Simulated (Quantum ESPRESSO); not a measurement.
Runs of Quantum ESPRESSO 7.5 on SrFeO3. Symmetry: Pm-3m, No. 221, cubic system. The conventional cell has a = 3.829 Å, b = 3.829 Å, c = 3.829 Å, α = 90.00°, β = 90.00°, γ = 90.00°. Around Sr (site symmetry m-3m) lie 12 O at 2.71 Å. Around Fe (site symmetry m-3m) lie 6 O at 1.91 Å. O (site symmetry 4/mmm) is surrounded by 2 Fe at 1.91 Å. The cell is a database's computed one.

```tsv
task	level	potentials or basis	U	cell	k mesh	cutoff (eV)	smearing	hubbard projectors	form of the LDA correlation	gap on the mesh (eV)	pressure (GPa)	moment (μB)
single point	PBEsol+U	GBRV 1.5 PBEsol	Fe d U = 4 eV	as given	5 × 5 × 5	762	fermi-dirac 0.05 eV	atomic	-	none	1.6	4.00
band structure	PBEsol	PseudoDojo 0.4.1 SR PBEsol standard	-	as given	7 × 7 × 7	1225	fermi-dirac 0.05 eV	-	-	none	-4.3	(c)
phonons	LDA	JTH 2.0 LDA	-	relaxed	5 × 5 × 5	735	methfessel-paxton 0.272 eV	-	PW92	none	0.0	3.08
single point	PBEsol+U	GBRV 1.5 PBEsol	Fe d U = 2 eV	as given	5 × 5 × 5	762	fermi-dirac 0.05 eV	atomic	-	none	-2.1	3.77
single point	PBEsol	GBRV 1.5 PBEsol	-	as given	5 × 5 × 5	762	fermi-dirac 0.05 eV	atomic	-	none	-6.5	3.15
phonons	PBEsol	GBRV 1.5 PBEsol	-	relaxed	5 × 5 × 5	762	cold 0.2 eV	-	-	none	0.0	3.10
single point	PBEsol+U	GBRV 1.5 PBEsol	Fe d U = 3 eV	as given	5 × 5 × 5	762	fermi-dirac 0.05 eV	atomic	-	none	0.3	4.00
single point	PBEsol+U	GBRV 1.5 PBEsol	Fe d U = 8 eV	as given	5 × 5 × 5	762	fermi-dirac 0.05 eV	atomic	-	none	(a)	(b)
```

Alike in all rows: spin collinear, ferromagnetic start.

**Question.** Estimate the missing entries.

**Answer.** (a) 7.5; (b) 4.17; (c) 3.75.

Caveats: a cell with one magnetic atom can't hold antiferromagnetic order, which such compounds often take; semilocal functionals often make such compounds metallic where correlation or magnetic order opens a gap, which also shifts bond lengths (some runs); the mesh is thin for the phonons of a metal (some runs).

A k mesh can miss the band edges, and the runs leave out spin-orbit coupling on Sr.

A gap of «none» marks a metal or a gap under the smearing width.

Not every run made on this cell is shown here.

Wall-clock times: PBEsol single point (5 atoms), 80 s on 2 MPI ranks; PBEsol+U single point (4 runs, 5 atoms), 81 s to 1.7 min each on 2 MPI ranks; PBEsol band structure (5 atoms), 4.5 min on 2 MPI ranks; PBEsol phonon run, 6.9 min on 4 MPI ranks; LDA phonon run, 27 min on 4 MPI ranks. They ran on various AMD EPYC, Arm Neoverse and Intel Xeon processors. Each time covers all that its run computed. The hosts were shared with other jobs.
